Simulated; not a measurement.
Spin-resolved density of states of GdGa2 (P6/mmm)

```
CELL_PARAMETERS angstrom
4.22300 0.00000 0.00000
-2.11150 3.65723 0.00000
0.00000 0.00000 4.13700
ATOMIC_POSITIONS crystal
Gd 0.00000 0.00000 0.00000
Ga 0.33333 0.66667 0.50000
Ga 0.66667 0.33333 0.50000
```

Geometry: a structure as deposited in COD; nothing is relaxed.

Functional, mesh and filling: PBE, 7×7×6 k mesh, Fermi–Dirac smearing of 0.03 eV. LAPW is all-electron LAPW. Site moments are integrated in spheres about the atoms. Start moments (μB): Gd1 7.

Density of states, smoothed by a Gaussian of 0.15 eV:

```csv
E − E_F (eV),majority (states/eV/cell),minority (states/eV/cell)
-7.00,0.36,0.43
-6.70,0.03,0.09
-6.40,0.02,0.00
-6.10,0.24,0.11
-5.80,0.50,0.43
-5.50,0.49,0.43
-5.20,0.50,0.41
-4.90,2.46,0.32
-4.60,16.98,0.24
-4.30,4.20,0.21
-4.00,0.42,0.21
-3.70,0.40,0.26
-3.40,0.38,0.34
-3.10,0.33,0.29
-2.80,0.57,0.37
-2.50,0.87,0.69
-2.20,0.70,0.90
-1.90,0.73,0.67
-1.60,0.94,0.77
-1.30,0.97,0.91
-1.00,1.20,0.89
-0.70,1.19,1.14
-0.40,0.85,1.15
-0.10,0.67,0.90
0.20,0.64,1.63
0.50,0.44,10.46
0.80,0.16,10.83
1.10,0.09,1.55
1.40,0.40,0.45
1.70,1.07,0.12
2.00,1.22,0.35
2.30,0.95,1.01
2.60,1.02,1.24
2.90,1.26,0.88
3.20,1.52,0.87
3.50,1.68,1.09
3.80,1.79,1.24
4.10,1.51,1.38
4.40,1.20,1.56
```

What spin moment does the cell carry?

7.20 μB. Site moments (μB): Gd1 7.01, Ga2 -0.01, Ga3 -0.01.

Löwdin populations of d and f shells (filled inner shells left out):

```csv
shell,up,down
Gd1 5d,1.19,0.87
Gd1 4f,6.99,0.10
```

Without U a semilocal functional puts the f levels too near the Fermi level, which can change moments and the order of magnetic states; site and cell moments are spin moments. Spin–orbit coupling is left out although heavy atoms are present. With open f shells a run can end in a state that isn't the lowest. None of this fixes the real material's magnetic order: only patterns that fit the cell were computed, without spin fluctuations and on one mesh and smearing, with a functional that can overstate moments.

The run behind this (3 atoms in its input) needed 48 s of wall time on 2 threads of Arm Neoverse V1, with a peak memory of 0.65 GiB. Command: `dft run input.yaml --threads 2 --pin off --max-ram 6144MiB --backend cpu --events-out ev --progress --plain --runs-dir out`. The host was shared, and the program was a development build.
